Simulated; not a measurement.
## Li2Se under changes of volume

One of the cells (18.045 Å³/atom); the others are scaled copies at fixed shape and fractional positions:

```
Se Li
1.0
     0.00000    3.00250    3.00250
     3.00250    0.00000    3.00250
     3.00250    3.00250    0.00000
Se Li
1 2
Direct
  0.00000 0.00000 0.00000
  0.75000 0.75000 0.75000
  0.25000 0.25000 0.25000
```

```yaml
Program: an electronic-structure code
Functional: PBE
Potentials_or_basis: all-electron LAPW, scalar-relativistic
Cutoff: 167 eV (chosen from the basis error)
Basis_error_allowed: 0.001 eV/atom
k_mesh: 8 × 8 × 8
Occupations: fermi-dirac, width 0.05 eV
Spin: no spin polarisation
```

| volume (Å³/atom) | energy over the lowest point (meV/atom) | pressure (GPa) | gap on the mesh (eV) |
| --- | --- | --- | --- |
| 16.962 | 7.71 | 2.4 | 2.93 |
| 17.323 | ? | ? | ? |
| 17.684 | 0.83 | 0.7 | 2.96 |
| 18.045 | 0.00 | 0.0 | 2.98 |
| 18.406 | 0.68 | -0.6 | 2.99 |
| 18.767 | 2.74 | -1.2 | 3.01 |
| 19.128 | 6.06 | -1.7 | 3.02 |

**Question.** What does the run at 17.323 Å³/atom give?

**Answer.** Energy over the lowest point 3.35 meV/atom; pressure 1.5 GPa; gap on the mesh 2.95 eV.

Worked out: A Birch-Murnaghan fit of order 3 (a polynomial in V^(-2/3)) to the other rows has its minimum at 18.06 Å³/atom with B0 = V·E''(V) = 34 GPa and B' = 3.9. It gives 3.35 meV/atom at 17.323 Å³/atom, against the run's 3.35, and -dE/dV = 1.5 GPa, against 1.5. A straight line through the other rows of the gap, of slope 0.763 eV per unit of ln V, gives 2.95 eV, against the run's 2.95.

Energies are extrapolated to zero smearing.

A mesh can miss the band edges. Spin-orbit coupling on Se is left out.

Time and hardware: 7 timed runs behind this (PBE single point; inputs of 3 atoms) took 2.7 to 2.8 s of wall time each (median 2.7 s), on 2 threads of Arm Neoverse V1. Launch command: `dft run input.yaml --threads 2 --pin off --max-ram 6144MiB --backend cpu --events-out ev --progress --plain --runs-dir out`. The hosts were shared, and the program was a development build.
